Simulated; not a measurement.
# La2PdO4 (I4/mmm): the band gap by level of theory

All numbers come from an electronic-structure code. Non-magnetic throughout; all numbers are computed.

A 7-atom cell of La2PdO4 started from a crystallographic database, relaxed with r2SCAN. It is tetragonal, I4/mmm (No. 139); conventional cell a = 4.067 Å, c = 12.580 Å, 14.86 Å³ an atom. La is surrounded by 8 O at 2.39–2.78 Å; Pd is surrounded by 4 O at 2.03 Å; O is surrounded by 2 Pd at 2.03 Å and 4 La at 2.78 Å; O is surrounded by 4 La at 2.39 Å.

```cif
data_structure
_symmetry_space_group_name_H-M 'I4/mmm'
_symmetry_Int_Tables_number 139
_cell_length_a 4.0665
_cell_length_b 4.0665
_cell_length_c 12.5802
_cell_angle_alpha 90.000
_cell_angle_beta 90.000
_cell_angle_gamma 90.000
_cell_volume 208.03
loop_
_atom_site_label
_atom_site_type_symbol
_atom_site_symmetry_multiplicity
_atom_site_Wyckoff_symbol
_atom_site_fract_x
_atom_site_fract_y
_atom_site_fract_z
_atom_site_occupancy
La1 La 4 e 0.00000 0.00000 0.34933 1
Pd1 Pd 2 a 0.00000 0.00000 0.00000 1
O1 O 4 c 0.00000 0.50000 0.00000 1
O2 O 4 d 0.00000 0.50000 0.25000 1
```

Relaxed lattice by functional, symmetry kept:
```
functional  k mesh  a (Å)   c (Å)  volume (Å³/atom)
       PBE   8×8×8  4.087  12.670             15.11
    r2SCAN   8×8×8  4.067  12.580             14.86
```

Gaps on the r2SCAN cell, each the least over its mesh and the special points:

| level | k mesh | gap (eV) | kind | edges | least direct gap (eV) |
| --- | --- | --- | --- | --- | --- |
| PBE | 8×8×8 | none (overlap 1.12) | – | – | – |
| PBE+SOC | 8×8×8 | none (overlap 1.10) | – | – | – |
| r2SCAN | 8×8×8 | none (overlap 0.84) | – | – | – |

All runs use a smearing of 0.02 eV.
Wave cutoffs: 420 eV, 500 eV (r2SCAN).

With r2SCAN the bands overlap by 0.84 eV (counted from 1, band 32 peaks at X and band 33 bottoms out at M): no gap. PBE+SOC gives no gap: the lowest nominally empty band dips 1.10 eV below the top of the last filled one (its bottom at M, the top at X), so the cell is a metal or semimetal at this level.

No level opens a gap, but no hybrid is among them, and semilocal functionals can close a real gap.

Only the levels marked +SOC include spin-orbit coupling.

Cost: 5 timed runs behind this (inputs of 7 atoms) took 10 to 68 s of wall time each (median 39 s), on 2 threads of AMD EPYC 7R13 (Zen 3), plus one NVIDIA H100 GPU for one of the runs. Among them: PBE band structure, 10 s on 2 threads; r2SCAN single point, 13 s on 2 threads; PBE relaxation, 46 s on 2 threads; r2SCAN relaxation, 68 s on 2 threads. Launch command of the longest: `dft run input.yaml --threads 2 --pin off --max-ram 20275MiB --backend cpu --events-out ev --progress --plain --runs-dir out`. Each time covers all that its run computed. The hosts were shared, so the times are rough. The program was a development build.
